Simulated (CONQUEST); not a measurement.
## Te2W: equation of state with PBE

Crystal: Te2W.

```xyz
12
Lattice="3.4960 0.0000 0.0000 0.0000 6.2820 0.0000 0.0000 0.0000 14.0700" Properties=species:S:1:pos:R:3 pbc="T T T"
W     0.0000    5.6569    7.0350
W     1.7480    0.6251    0.0000
W     1.7480    3.4011    7.2446
W     0.0000    2.8809    0.2096
Te    1.7480    5.0269    5.0652
Te    0.0000    1.2551   12.1002
Te    0.0000    5.3504    1.5575
Te    1.7480    0.9316    8.5925
Te    1.7480    2.2358    2.1823
Te    0.0000    4.0462    9.2173
Te    0.0000    1.8475    5.6772
Te    1.7480    4.4345   12.7122
```

```yaml
Program: CONQUEST 1.3
Task: equation of state
Functional: PBE
Potentials_or_basis: PseudoDojo NC PBE, SZ, grid of 36 × 60 × 144 points
k_mesh: 8 × 5 × 2
Occupations: fermi-dirac, width 0.05 eV
Spin: no spin polarisation
Solver: diagonalisation
SCF_tolerance: 1e-06
```

| Property | Result |
| --- | --- |
| Equilibrium volume | 28.67 Å³/atom (rough: see the caveat) |
| Bulk modulus at fixed shape and positions | 89 GPa (rough) |

Energy against volume, from the lowest point:
```tsv
volume (Å³/atom)	energy (meV/atom)
24.205	245.06
24.720	179.46
25.235	125.07
25.750	80.94
26.265	46.00
26.780	19.21
27.295	0.00
```

All runs of the series together: 14 min on 1 thread of Intel(R) Xeon(R) Platinum 8375C CPU @ 2.90GHz (Ice Lake), on a shared host.

Caveat: the minimum lies near or beyond the end of the volumes run; the atomic basis is small; the cell was scaled at fixed shape and fractional positions, which overstates the stiffness of a crystal with free parameters, most of all of layers and chains; this functional lacks dispersion, which binds the layers, so the pressure and a relaxed spacing across them are unreliable; the basis of atomic orbitals isn't converged, which shifts pressures, moduli and gaps. The run has no spin-orbit coupling, so splittings on Te, W are missing.
